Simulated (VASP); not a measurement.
# Bi₂Se₃: convergence, charged layer

Bi₂Se₃, sheet, 5 atoms in the cell. LDA; PAW potentials Se, Bi_d (LDA set). VASP 6.6.1.

Wanted: energies over the neutral cell within 0.003 eV.

In-plane mesh in multiples of three: yes; Starting cell: layer relaxed first with the same functional; Charge step (e per cell): 0.05.

POSCAR of the starting run:
```
Bi2Se3
1.0
    4.0828624148      0.0000000000      0.0000000000
    2.0414312074      3.5358625714      0.0000000000
    0.0000000000      0.0000000000     20.9433002932
Se Bi
3 2
Direct
    0.0000000000      0.0000000000      0.5000000000
    0.3333333333      0.3333333333      0.6657642348
    0.6666666667      0.6666666667      0.3342357652
    0.3333333333      0.3333333333      0.4086490895
    0.6666666667      0.6666666667      0.5913509105
```

The series start from vacuum (Å): 14; truncation: LCOARSEN F, default padding; k spacing (1/Å): 0.2; Cutoff ENCUT (eV): 320; PREC: Accurate; ALGO: Normal. Each series keeps the choices made before it, and each single choice may use up half of a tolerance. Times cover all steps of a run.

## Vacuum (Å)

| Vacuum (Å) | Energies over the neutral cell, largest deviation (eV) | Time (s) |
|---|---|---|
| 8 | 0.0001 | 26 |
| 11 | 0.0000 | 38 |
| 14 | 0.0000 | 47 |
| 18 (reference) | 0.0000 | 59 |

Chosen: 8, the loosest value from which every tighter one stays within half of the tolerance.

## Truncation

| Truncation | Energies over the neutral cell, largest deviation (eV) | Time (s) |
|---|---|---|
| LCOARSEN F, default padding | 0.0000 | 26 |
| LCOARSEN T | 0.0000 | 24 |
| IPAD 1, FACTOR 0.5 | 0.4116 | 39 |

Chosen: LCOARSEN F, default padding; no other choice that stays within half of the tolerance saves 30 % of the time.

## k spacing (1/Å)

| k spacing (1/Å) | Energies over the neutral cell, largest deviation (eV) | Time (s) |
|---|---|---|
| 0.5 | 0.0025 | 20 |
| 0.3 | 0.0025 | 20 |
| 0.2 | 0.0001 | 26 |
| 0.1 (reference) | 0.0000 | 54 |

Chosen: 0.2.

## Cutoff ENCUT (eV)

| Cutoff ENCUT (eV) | Energies over the neutral cell, largest deviation (eV) | Time (s) |
|---|---|---|
| 240 | 0.0000 | 20 |
| 280 | 0.0000 | 22 |
| 320 | 0.0000 | 26 |
| 440 (reference) | 0.0000 | 40 |

Chosen: 240.

## PREC

| PREC | Energies over the neutral cell, largest deviation (eV) | Time (s) |
|---|---|---|
| Accurate | 0.0000 | 20 |
| Normal | 0.0000 | 9.7 |

Chosen: Normal, the fastest of those that stay within half of the tolerance.

## ALGO

| ALGO | Energies over the neutral cell, largest deviation (eV) | Time (s) |
|---|---|---|
| Normal | 0.0000 | 9.7 |
| Fast | 0.0000 | 9.9 |

Chosen: Normal.

## All choices together

| Input | Energies over the neutral cell, largest deviation (eV) | Time (s) |
|---|---|---|
| uniform background, no truncation (naive) | 0.2038 | 32 |
| chosen settings | 0.0001 | 9.7 |
| reference settings throughout | 0.0000 | 221 |

The tolerance is met.

Values of the reference run: Energies over the neutral cell: 0.2689, 0.1432, 0 eV over the neutral cell.

## The input

INCAR.step1:
```
SYSTEM = Bi2Se3
PREC = Normal
ENCUT = 240
EDIFF = 1E-6
ISMEAR = 0
SIGMA = 0.05
LREAL = .FALSE.
LASPH = .TRUE.
ALGO = Normal
NELM = 150
LWAVE = .FALSE.
LCHARG = .FALSE.
GGA = CA
KPAR = 4
KERNEL_TRUNCATION/LTRUNCATE = .TRUE.
KERNEL_TRUNCATION/IDIMENSIONALITY = 2
KERNEL_TRUNCATION/ISURFACE = 3
KERNEL_TRUNCATION/LCOARSEN = .FALSE.
```

INCAR.step2, as INCAR.step1 but for:
```
+ NELECT = 47.95
```

INCAR.step3 changes the same tag again: NELECT = 47.975.

KPOINTS:
```
Automatic mesh
0
Gamma
  9 9 1
  0 0 0
```

POSCAR:
```
Bi2Se3
1.0
    4.0828624148      0.0000000000      0.0000000000
    2.0414312074      3.5358625714      0.0000000000
    0.0000000000      0.0000000000     14.9433002932
Se Bi
3 2
Direct
    0.0000000000      0.0000000000      0.5000000000
    0.3333333333      0.3333333333      0.7323215139
    0.6666666667      0.6666666667      0.2676784861
    0.3333333333      0.3333333333      0.3719700794
    0.6666666667      0.6666666667      0.6280299206
```

Commands (each step's output is kept before the next begins):
```
cat potpaw_LDA.64/Se/POTCAR potpaw_LDA.64/Bi_d/POTCAR > POTCAR
cp INCAR.step1 INCAR
mpirun -np 4 vasp_std > vasp.out
rm WAVECAR CHG
cp INCAR.step2 INCAR
mpirun -np 4 vasp_std > vasp.out
rm WAVECAR CHG
cp INCAR.step3 INCAR
mpirun -np 4 vasp_std > vasp.out
```

Limits: An infinite charged layer has no vacuum level far away: the truncated interaction sets the zero in the layer itself, so the energy per hole falls with the charge and equals the ionisation potential only at small charge; spin-orbit coupling, left out here, moves the band edges of Bi compounds by some tenths of an eV.

The chosen input took VASP 6.6.1 9.7 s on 4 cores (AMD EPYC 9R45 (Zen 5)), a shared host.

## An input that fails: LDIPOL on a charged cell that isn't cubic

VASP's message: LDIPOL = .TRUE. must be selected only for cubic supercells, since the quadrupole corrections are currently only implemented for this specific geometry. Please change your box, or set ….

Changes against the starting input:
```
(all steps)
- KERNEL_TRUNCATION/LTRUNCATE = True
- KERNEL_TRUNCATION/IDIMENSIONALITY = 2
- KERNEL_TRUNCATION/ISURFACE = 3
- KERNEL_TRUNCATION/LCOARSEN = False
+ LDIPOL = True
+ IDIPOL = 3
+ DIPOL = 0.5 0.5 0.5
+ AMIN = 0.01
```
